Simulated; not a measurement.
# BaAs2Pd2 (P4/mmm): notebook

Aim: see how the results for BaAs2Pd2 move with the level of theory and the settings. Levels: PBE, PBEsol+D3(BJ), PBEsol+D4, revPBE+D3(BJ), revPBE+D4. Tasks: single point, relaxation of cell and atoms.

Everything below comes from runs of the program. Logs are shortened: lines on timing, memory, paths and dates and some standing lists are left out, and cuts for length are marked.

**1. The crystal as given**

Symmetry: P4/mmm, No. 123, tetragonal system. The conventional cell has a = 4.376 Å, b = 4.376 Å, c = 5.785 Å, α = 90.00°, β = 90.00°, γ = 90.00°. Ba (site symmetry 4/mmm) has 8 As at 3.48 Å and 8 Pd at 3.63 Å as nearest neighbours. Pd (site symmetry mmm) is surrounded by 4 As at 2.55 Å. As (site symmetry 4mm) is surrounded by 4 Pd at 2.55 Å and 1 As at 2.60 Å.

The cell is a database's computed one.

**2. Single point, PBE**

File input.yaml:

```yaml
crystal:
  lattice:
    - [4.37614244, 0.0, 0.0]
    - [0.0, 4.37614244, 0.0]
    - [0.0, 0.0, 5.78547594]
  atoms:
    - { symbol: Ba, position: [0.0, 0.0, 0.0] }
    - { symbol: Pd, position: [0.0, 0.5, 0.5] }
    - { symbol: Pd, position: [0.5, 0.0, 0.5] }
    - { symbol: As, position: [0.5, 0.5, 0.27529316] }
    - { symbol: As, position: [0.5, 0.5, 0.72470684] }
hamiltonian:
  xc: pbe
  pseudopotentials: { kind: paw }
kpoints:
  mp_grid: { grid: [6, 6, 5] }
scf:
  occupations: { method: gaussian, width: 0.015 }
output:
  forces: true
  stress: true
  eigenvalues: true
```

Potentials or basis: built-in PAW.

Run with:

```bash
$ dft run input.yaml --threads 2 --pin off --max-ram 5632MiB --backend cpu --events-out ev --progress --plain --runs-dir out
```

The log of the run:

```text
Warning: RAYON_NUM_THREADS=2 ignored (pool sized by the plan → 2); use --threads N
Engine: dft, x86_64-unknown-linux-gnu
Pseudopotentials: kind: paw
Pseudopotential: Ba, paw, valence charge 10, recommended cutoff 420 eV (normal), Ba.paw
Pseudopotential: Pd, paw, valence charge 18, recommended cutoff 420 eV (normal), Pd.paw
Pseudopotential: As, paw, valence charge 15, recommended cutoff 420 eV (normal), As.paw
Functional definition: PBE
  parameter kappa = 0.804
  parameter beta = 0.06672455060314922
  exchange = pbe_x(kappa = kappa, mu = beta*pi^2/3)
  correlation = pbe_c(beta = beta)
Crystal: 5 atoms, lattice volume = 110.795 Å³
Basis set: ecut = 420 eV, 2147 PW (Γ), exchange–correlation on 60×60×80 points (8 copies of the dense FFT grid, shifted against one another)
Bands: 46, of which v1, the nominal top of the filled ones, is band 38 counted from 1 (37 counted from 0)
Symmetry: 16 space group operations
Space group: P4/mmm (ITA 123), of the structure as read, at distance tolerance 4.8e-5 Å
k-points: 30 of 180
Non-local potential: Ba, projectors of the file, l = 0: 3, l = 1: 2, l = 2: 2, l = 3: 2
Non-local potential: Pd, projectors of the file, l = 0: 2, l = 1: 2, l = 2: 2, l = 3: 1
Non-local potential: As, projectors of the file, l = 0: 2, l = 1: 2, l = 2: 3, l = 3: 1
PAW form: soft (Blöchl's): semilocal exchange-correlation on the pseudo side does not see the compensation charge
PAW one-centre angular grid: Ba, 194 points (default); XC on 64 Gauss nodes
PAW one-centre angular grid: Pd, 590 points (default); XC on 64 Gauss nodes
PAW one-centre angular grid: As, 590 points (default); XC on 64 Gauss nodes
Initial density: superposition of atomic densities (neutral atoms: chi_scale 0, normalization atom), corrected by the library's trained network
Initial wavefunctions: pseudopotential atomic-orbital guess
Functional: x = pbe(κ = 0.804, μ = 0.2195149727645171), c = pbe(β = 0.06672455060314922)
SCF iter   1: F=—  HF=-29611.355708 eV  |F-HF|=—  |Δ(HF+E_count)|=         —  Δρ=6.51e-3  dr2=9.38e-2  ethr=1.77e-3  ⟨swp⟩=7.6  Hψ=5678  notcnv=0
preconditioner: auto → Resta (q_TF=auto, 2.562 Å⁻¹)  ε∞=7.1  [insulator: Δε(μ)=0.038 eV  Ē_g=8.822 eV  σ=0.015 eV  W_gap=0.74  n_scr=28 (ndim 8)  ℏωp=21.7 eV  f_vac=0.004  D(μ)=1.39/eV (n_scr^D=6)  ε∞_Penn≈7.1]
SCF iter   2: F=—  HF=-29611.345509 eV  |F-HF|=—  |Δ(HF+E_count)|=   1.02e-2  Δρ=2.82e-3  dr2=1.57e-2  ethr=1.23e-4  ⟨swp⟩=2.3  Hψ=2093  notcnv=0  defer=84
SCF iter   3: F=—  HF=-29611.342065 eV  |F-HF|=—  |Δ(HF+E_count)|=   3.44e-3  Δρ=7.71e-4  dr2=2.06e-3  ethr=2.07e-5  ⟨swp⟩=3.0  Hψ=2673  notcnv=0  defer=56
automatic band count: iteration 3 solves 45 bands in place of 46: the levels show a gap, and the empty bands left out lie too high to hold charge; the band table lists the bands solved (type scf.n_extra_bands for more)
SCF iter   4: F=—  HF=-29611.341635 eV  |F-HF|=—  |Δ(HF+E_count)|=   4.30e-4  Δρ=2.23e-4  dr2=1.58e-4  ethr=2.71e-6  ⟨swp⟩=2.0  Hψ=1864  notcnv=0  defer=56
SCF iter   5: F=—  HF=-29611.341599 eV  |F-HF|=—  |Δ(HF+E_count)|=   3.62e-5  Δρ=7.60e-5  dr2=9.95e-6  ethr=2.08e-7  ⟨swp⟩=6.1  Hψ=3907  notcnv=0  defer=82
automatic band count: iteration 5 solves 46 bands in place of 45: the levels no longer show a gap clear of their residuals, so the SCF keeps every band
SCF iter   6: F=—  HF=-29611.341624 eV  |F-HF|=—  |Δ(HF+E_count)|=   2.55e-5  Δρ=3.89e-5  dr2=1.99e-6  ethr=1.31e-8  ⟨swp⟩=2.0  Hψ=2623  notcnv=0  defer=82
SCF iter   7: F=—  HF=-29611.341624 eV  |F-HF|=—  |Δ(HF+E_count)|=   1.54e-7  Δρ=9.51e-6  dr2=1.71e-7  ethr=2.62e-9  ⟨swp⟩=2.0  Hψ=2212  notcnv=0  defer=82
SCF iter   8: F=-29611.341625 eV  HF=-29611.341625 eV  |F-HF|=4.04e-9  |Δ(HF+E_count)|=   2.92e-8  Δρ=2.55e-6  dr2=7.79e-9  ethr=1.32e-10  ⟨swp⟩=10.1  Hψ=6636  notcnv=0
SCF 1 converged in 8 iterations: F = -29611.341625 eV  dr2 = 7.79e-9
SCF converged after 8 iterations
Free energy (F): -29611.341625 eV
Harris-Foulkes:  -29611.341625 eV  (|F-HF|=4.04e-9)
Internal energy: -29611.341278 eV  (E = F + TS)
E sigma→0 (E₀):  -29611.341451 eV
Entropy (-TS):   -0.000347 eV (-0.069 meV/atom)
Fermi energy:    12.915231 eV
--- Per-component energies (eV) ---
  E_band       = -928.257359
  E_kinetic    = 1407.926989
  E_local      = -10164.467434  (includes V_loc(G=0)·N_el)
  E_nonlocal   = -847.753639
  E_hartree    = 4815.972499
  E_xc         = -666.341913
  E_vxc        = -720.795578  (∫ρ·V_xc dr)
  E_paw        = -16399.527587  (= ΣΔE_a)
  E_vpaw       = -235.110770  (= ΣTr[D̂ρ^β])
  E_aug_tail   = 0.000459  (compensation charges beyond the density's cutoff)
  E_ewald      = -7757.150652
  E_smearing   = -0.000347  (= −TS)
  E_closure    = -0.000000  (closes the sum)
  Σ components = -29611.341625   (vs F -29611.341625, Δ=0.00e0)
--- Forces (eV/Å), atoms counted from 1 ---
  atom   1  Ba    -0.00000000     0.00000000     0.00000000
  atom   2  Pd     0.00000000     0.00000000     0.00000000
  atom   3  Pd    -0.00000000    -0.00000000     0.00000000
  atom   4  As     0.00000000     0.00000000    -0.61260628
  atom   5  As     0.00000000     0.00000000     0.61260628
  max |Σ_I F_I| component: 6.71e-29 eV/Å
--- Stress (GPa, compression-positive) ---
        2.330651       0.000000       0.000000
        0.000000       2.330651       0.000000
        0.000000       0.000000       2.741756
  P = ⅓ Tr σ = 2.4677 GPa (24.677 kbar)
--- Band table (eV; the first three rows and the last of 30) ---
  k-point 0: bands = ["-71.3314", "-71.3243", "-37.2941", "-37.2941", "-37.1781", "-37.1669", "-36.7923", "-36.7923", "-22.8739", "-22.8236", "-22.8236", "-22.7989", "-22.7989", "-22.7913", "-22.7441", "-22.7393", "-22.7377", "-22.7347", "-14.8731", "-0.2120", "-0.1827", "-0.0545", "-0.0545", "3.6945", "6.6636", "8.2223", "8.2223", "9.1050", "9.3187", "10.2942", "10.3309", "10.3309", "10.7268", "10.7268", "10.9357", "11.0290", "11.9417", "14.0871", "15.2965", "15.3027", "15.3027", "16.9028", "17.1199", "17.1340", "17.4601", "18.1572"]
  k-point 1: bands = ["-71.3314", "-71.3243", "-37.2942", "-37.2942", "-37.1781", "-37.1669", "-36.7923", "-36.7923", "-22.8711", "-22.8228", "-22.8228", "-22.7997", "-22.7997", "-22.7942", "-22.7440", "-22.7394", "-22.7376", "-22.7348", "-14.8727", "-0.4815", "-0.0561", "-0.0561", "0.1966", "3.2097", "7.3236", "8.2425", "8.2425", "9.1073", "9.4162", "10.3062", "10.3062", "10.3714", "10.7735", "10.7735", "11.0346", "11.0921", "11.9417", "13.8750", "14.8955", "15.1035", "15.1035", "15.8195", "17.0633", "17.0657", "17.4298", "17.8174"]
  k-point 2: bands = ["-71.3314", "-71.3243", "-37.2942", "-37.2942", "-37.1781", "-37.1669", "-36.7923", "-36.7923", "-22.8661", "-22.8214", "-22.8214", "-22.8011", "-22.8011", "-22.7992", "-22.7439", "-22.7396", "-22.7375", "-22.7349", "-14.8720", "-0.6303", "-0.0586", "-0.0586", "0.5918", "2.5302", "8.2744", "8.2744", "8.3229", "9.1109", "9.5701", "10.3018", "10.3018", "10.5094", "10.8064", "10.8064", "11.0496", "11.6818", "11.9417", "13.2245", "13.5152", "14.8948", "14.8948", "15.5956", "16.5822", "16.7506", "16.9829", "17.6358"]
  k-point 29: bands = ["-71.3278", "-71.3278", "-37.3296", "-37.2577", "-37.1722", "-37.1722", "-36.8260", "-36.7625", "-22.8658", "-22.8246", "-22.8246", "-22.8004", "-22.8004", "-22.7995", "-22.7414", "-22.7405", "-22.7372", "-22.7352", "-14.8306", "-0.3692", "-0.3692", "-0.0240", "1.0671", "2.2549", "7.1515", "7.1515", "9.4028", "9.6828", "9.8340", "9.8340", "10.3158", "10.3521", "10.3521", "10.9575", "10.9575", "11.1054", "11.1535", "12.5926", "12.5926", "13.7763", "15.0584", "17.9617", "18.3323", "18.3323", "18.9441", "19.1305"]
```

It took 3.2 s on 2 threads of Intel Xeon Platinum 8488C (Sapphire Rapids), shared host; peak memory 0.51 GiB.

Results:

```
Free energy            : -29611.3416 eV
Pressure               : 2.5 GPa
Largest force          : 0.613 eV/Å
Band gap on the k mesh : none (metal or under the smearing width)
```

Forces in eV/Å, atoms in the order of the input:
```
Ba   0.000  0.000  0.000
Pd   0.000  0.000  0.000
Pd   0.000  0.000  0.000
As   0.000  0.000 -0.613
As   0.000  0.000  0.613
```

Levels at points of the mesh, in eV from the Fermi level:
| k point | band 34 | band 35 | band 36 | band 37 | band 38 | band 39 | band 40 | band 41 | band 42 | band 43 |
| --- | --- | --- | --- | --- | --- | --- | --- | --- | --- | --- |
| (0.00, 0.00, 0.00) | -2.19 | -1.98 | -1.89 | -0.97 | 1.17 | 2.38 | 2.39 | 2.39 | 3.99 | 4.20 |
| (0.00, -0.50, 0.00) | -2.24 | -2.20 | -1.61 | -0.91 | -0.74 | 1.22 | 2.68 | 2.73 | 2.93 | 4.01 |
| (-0.50, -0.50, 0.00) | -2.35 | -2.35 | -1.78 | -1.75 | -0.29 | -0.24 | -0.24 | 4.70 | 4.70 | 5.29 |

The run has no spin-orbit coupling, so splittings on Ba are missing.

**3. Relaxation of cell and atoms, PBEsol+D3(BJ)**

Changes to input.yaml since step 2:

```diff
@@ -12,4 +12,5 @@
 hamiltonian:
-  xc: pbe
+  xc: pbesol
   pseudopotentials: { kind: paw }
+  dispersion: d3bj
 kpoints:
@@ -17,3 +18,3 @@
 scf:
-  occupations: { method: gaussian, width: 0.015 }
+  occupations: { method: fermi_dirac, width: 0.05 }
 output:
@@ -21,2 +22,9 @@
   stress: true
-  eigenvalues: true
+  write_density: true
+  write_potential: true
+  elf: true
+  volumetric_format: npy
+relax:
+  f_tol: 0.01
+  max_steps: 40
+  cell: { stress_tol: 0.05 }
```

Potentials or basis: built-in PAW.

Run with:

```bash
$ dft run input.yaml --threads 2 --pin off --max-ram 5632MiB --backend cpu --events-out ev --progress --plain --runs-dir out
```

It took 30 s on 2 threads of Intel Xeon Platinum 8259CL at 2.50GHz (Skylake/Cascade Lake), shared host; peak memory 0.57 GiB.

It converged, with:

```yaml
Free_energy: -29308.3095 eV
Relaxed_volume: 20.05 Å³/atom
Relaxed_cell: a = 4.265 Å, b = 4.265 Å, c = 5.509 Å, α = 90.00°, β = 90.00°, γ = 90.00°
Space_group_after_relaxing_to_0.05_Å: P4/mmm (No. 123)
Energy_gained_by_relaxing: 46.5 meV/atom
Ionic_steps: 6
Pressure_after_relaxing: 0.0 GPa
Band_gap_on_the_k_mesh: none (metal or under the smearing width)
```

The path:
```tsv
step	energy change (eV)	largest force (eV/Å)	volume (Å³)
1	0.0000	0.3479	110.80
2	-0.2176	0.3794	98.91
3	-0.2323	0.0995	100.57
4	-0.2342	0.0096	100.25
5	-0.2343	0.0004	100.23
6	-0.2323	0.0001	100.23
```

Final structure:
```
CELL_PARAMETERS angstrom
4.26527 0.00000 0.00000
0.00000 4.26527 0.00000
0.00000 0.00000 5.50940
ATOMIC_POSITIONS crystal
Ba 0.00000 0.00000 0.00000
Pd 0.00000 0.50000 0.50000
Pd 0.50000 0.00000 0.50000
As 0.50000 0.50000 0.25266
As 0.50000 0.50000 0.74734
```

Levels at points of the mesh, in eV from the Fermi level:
| k point | band 35 | band 36 | band 37 | band 38 | band 39 | band 40 | band 41 | band 42 |
| --- | --- | --- | --- | --- | --- | --- | --- | --- |
| (0.00, 0.00, 0.00) | -2.24 | -1.77 | -0.81 | 1.30 | 2.70 | 2.70 | 3.14 | 4.43 |
| (0.00, -0.50, 0.00) | -2.13 | -1.68 | -1.11 | -0.59 | 1.16 | 3.01 | 3.10 | 3.53 |
| (-0.50, -0.50, 0.00) | -2.41 | -1.75 | -1.52 | -0.33 | -0.06 | -0.06 | 4.66 | 4.66 |

Caveat: the plane-wave basis is chosen anew once the cell has moved, so the energies of steps on either side of that aren't comparable; pairwise dispersion overbinds metals, which lowers pressure and volume; the PAW data sets come from PBE, with cores solved anew for the run's functional, which leaves a small shift of forces and pressure. Spin-orbit coupling is left out, which matters for the levels of Ba.

(Part 1 of 2 ends here.)
